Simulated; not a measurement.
# MnPt3 (Pm-3m): a single-point run

The task is a single-point run on MnPt3 (Pm-3m). The structure is shown as the input types it.

Method: DFT PBE, scalar-relativistic, plane waves, PAW.

1 further run of the same task is left out (set aside as unsound or not needed).

## 1. The structure to begin with

Symmetry: Pm-3m, No. 221, cubic system. Conventional cell: a = 3.897 Å, b = 3.897 Å, c = 3.897 Å, α = 90.00°, β = 90.00°, γ = 90.00°. Mn (site symmetry m-3m) has 12 Pt at 2.76 Å as nearest neighbours. Pt (site symmetry 4/mmm) is surrounded by 4 Mn at 2.76 Å and 8 Pt at 2.76 Å.

As a file:

```
CELL_PARAMETERS angstrom
3.89700 0.00000 0.00000
0.00000 3.89700 0.00000
0.00000 0.00000 3.89700
ATOMIC_POSITIONS crystal
Mn 0.00000 0.00000 0.00000
Pt 0.00000 0.50000 0.50000
Pt 0.50000 0.00000 0.50000
Pt 0.50000 0.50000 0.00000
```

## 2. The run

The input, input.yaml:

```yaml
crystal:
  lattice:
    - [3.8969996648, 0.0, 0.0]
    - [0.0, 3.8969996648, 0.0]
    - [0.0, 0.0, 3.8969996648]
  atoms:
    - { symbol: Mn, position: [0.0, 0.0, 0.0], spin: 3.5 }
    - { symbol: Pt, position: [0.0, 0.5, 0.5] }
    - { symbol: Pt, position: [0.5, 0.0, 0.5] }
    - { symbol: Pt, position: [0.5, 0.5, 0.0] }
basis:
  ecutwfc: 420
  ecutrho_ratio: 4
kpoints:
  mp_grid: { grid: [10, 10, 10] }
hamiltonian:
  xc: pbe
scf:
  occupations: { method: gaussian, width: 0.05 }
  mixing: { algorithm: broyden, beta: 1.5, ndim: 1, preconditioner: none }
  max_iter: 75
output:
  forces: true
  stress: true
magnetization:
  spin_polarized: true
```

Launch:

```bash
$ dft run input.yaml --threads 4 --pin off --max-ram 9216MiB --backend cpu --events-out ev --progress --plain --runs-dir out
```

Q: Will this input give a usable result? If not, why, and what should change?

The run ended at the input check. The line that matters: «invalid value for `scf.mixing.beta`: must be finite and in (0, 1]; got 1.5»

The number typed is not permitted for that setting.

What to do: set an allowed value.
